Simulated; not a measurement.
# Calculated with an electronic-structure code: SbPbClO2, settings compared

input.yaml:

```yaml
crystal:
  lattice:
    - [5.54741, 0.0, 0.0]
    - [2.773705, -6.061756, 0.0]
    - [0.0, 0.0, -5.393948]
  atoms:
    - { symbol: Pb, position: [0.3812, 0.2376, 0.75] }
    - { symbol: Pb, position: [0.6188, 0.7624, 0.25] }
    - { symbol: Sb, position: [0.0795, 0.841, 0.75] }
    - { symbol: Sb, position: [0.9205, 0.159, 0.25] }
    - { symbol: O, position: [0.2183, 0.0, 0.0] }
    - { symbol: O, position: [0.7817, 0.0, 0.5] }
    - { symbol: O, position: [0.7817, 0.0, 0.0] }
    - { symbol: O, position: [0.2183, 0.0, 0.5] }
    - { symbol: Cl, position: [0.7458, 0.5084, 0.75] }
    - { symbol: Cl, position: [0.2542, 0.4916, 0.25] }
  symmetry: { tolerance: 0.0003 }
kpoints:
  mp_grid: { grid: [4, 4, 4], shift: [0, 0, 0] }
magnetization:
  spin_polarized: false
scf:
  occupations: { method: gaussian, width: 0.0535 }
hamiltonian:
  pseudopotentials: { kind: paw }
  xc: pbe
basis:
  ecutwfc: 420
output:
  forces: true
  stress: true
  eigenvalues: true
  write_density: true
  write_potential: true
  elf: true
  volumetric_format: npy
```

Run with:

```bash
dft run input.yaml --threads 1 --pin off --max-ram 2560MiB --backend cpu --events-out ev --progress --plain --runs-dir out
```

Origin of the cell: a database entry, scaled a little.

Output of this run (shortened):

```
Pseudopotentials: kind: paw
Pseudopotential: Pb, paw, valence charge 14, recommended cutoff 420 eV (normal), Pb.paw
Pseudopotential: Sb, paw, valence charge 15, recommended cutoff 420 eV (normal), Sb.paw
Pseudopotential: O, paw, valence charge 6, recommended cutoff 420 eV (normal), O.paw
Pseudopotential: Cl, paw, valence charge 7, recommended cutoff 420 eV (normal), Cl.paw
Functional definition: PBE
  exchange = pbe_x(kappa = kappa, mu = beta*pi^2/3)
  correlation = pbe_c(beta = beta)
Crystal: 10 atoms, lattice volume = 181.383 Å³
Basis set: ecut = 420 eV, 3511 PW (Γ), exchange–correlation on 80×90×80 points (8 copies of the dense FFT grid, shifted against one another)
Bands: 58, of which v1, the nominal top of the filled ones, is band 48 counted from 1 (47 counted from 0)
Symmetry: 8 space group operations
[… 10 lines left out …]
Initial density: superposition of atomic densities (neutral atoms: chi_scale 0, normalization atom), corrected by the library's trained network
Functional: x = pbe(κ = 0.804, μ = 0.219515), c = pbe(β = 0.066725)
SCF iter   1: F=—  HF=-41213.038562 eV  Δρ=1.31e-3  dr2=1.83e-3  defer=2
SCF iter   2: F=—  HF=-41213.039173 eV  Δρ=6.52e-4  dr2=3.01e-4  defer=12
SCF iter   3: F=—  HF=-41213.039713 eV  Δρ=2.60e-4  dr2=5.39e-5  defer=12
SCF iter   4: F=—  HF=-41213.039693 eV  Δρ=4.19e-5  dr2=3.35e-6  defer=12
SCF iter   5: F=—  HF=-41213.039695 eV  Δρ=1.40e-5  dr2=3.64e-7  defer=12
SCF iter   6: F=-41213.039696 eV  HF=-41213.039696 eV  Δρ=2.80e-6  dr2=2.27e-8
SCF 1 converged in 6 iterations: F = -41213.039696 eV  dr2 = 2.27e-8
SCF converged after 6 iterations
Free energy (F): -41213.039696 eV
Harris-Foulkes:  -41213.039696 eV  (|F-HF|=5.84e-9)
Internal energy: -41213.039696 eV  (E = F + TS)
E sigma→0 (E₀):  -41213.039696 eV
Fermi energy:    9.576247 eV
--- Per-component energies (eV) ---
  E_band       = -437.536719
  E_kinetic    = 2021.160982
  E_local      = -7885.485660  (includes V_loc(G=0)·N_el)
  E_nonlocal   = 1679.364447
  E_hartree    = 3310.144018
  E_xc         = -1233.280128
  E_vxc        = -1084.700035  (∫ρ·V_xc dr)
  E_paw        = -31909.427588  (= ΣΔE_a)
  E_vpaw       = -1788.176956  (= ΣTr[D̂ρ^β])
  E_aug_tail   = 0.009971  (compensation charges beyond the density's cutoff)
  E_ewald      = -7195.525736
  E_smearing   = -0.000000  (= −TS)
  Σ components = -41213.039696   (vs F -41213.039696, Δ=0.00e0)
--- Forces (eV/Å), atoms counted from 1 ---
  atom   1  Pb     0.000000    -0.351435     0.000000
  atom   2  Pb     0.000000     0.351435     0.000000
  atom   3  Sb     0.000000     1.517889     0.000000
  atom   4  Sb     0.000000    -1.517889     0.000000
  atom   5  O      1.398483    -0.000000    -0.000000
  atom   6  O     -1.398483     0.000000     0.000000
  atom   7  O     -1.398483     0.000000     0.000000
  atom   8  O      1.398483     0.000000     0.000000
  atom   9  Cl     0.000000    -0.084572     0.000000
  atom  10  Cl     0.000000     0.084572     0.000000
  max |Σ_I F_I| component: 4.44e-16 eV/Å
--- Stress (GPa, compression-positive) ---
       10.188192       0.000000       0.000000
        0.000000       6.010177       0.000000
        0.000000       0.000000       8.378459
  P = ⅓ Tr σ = 8.1923 GPa (81.923 kbar)
```

The same input was run again with these changes:

1. `hamiltonian.dispersion` default → d4; `magnetization` { spin_polarized: false } → { spin_polarized: true } (starts: flip); typed moments: none
2. `accuracy` default → high; `scf.algorithm` default → direct_min
3. `total_charge` default → -1; `basis.ecutwfc` 420 → "25.7 Ry"
4. `basis.ecutwfc` 420 → "30 meV"; `scf.max_iter` default → 60

```csv
run,end,SCF iterations,P (GPa),max force component (eV/Å),moment (μB),ΔE(σ→0) (meV/atom)
base,converged,6,8.19,1.518,–,0
1,converged,11,5.82,1.505,0.00,–
2,converged,8,8.19,1.518,–,0.00
3,converged,10,–,2.079,–,–
4,input refused,0,–,–,–,–
```

Energies are compared only where functional, datasets, charge and starting cell are the same.

Not properties of the system: run 3 (too coarse or loose: `basis.ecutwfc` = "25.7 Ry").

Caveats of the base run: no spin-orbit coupling, though heavy elements are present.

Run 1: spin is on but no moment was typed.
Run 3: charged cell with a uniform background, whose pressure depends on convention; no moments, though an odd count or open d shells may carry them; the cutoff lies below the datasets' advice; the k mesh is coarse if the cell is a metal.

The base run took 30 s on 1 thread of Arm Neoverse N1 (shared host), peak memory 0.51 GiB, from the program's own first density.
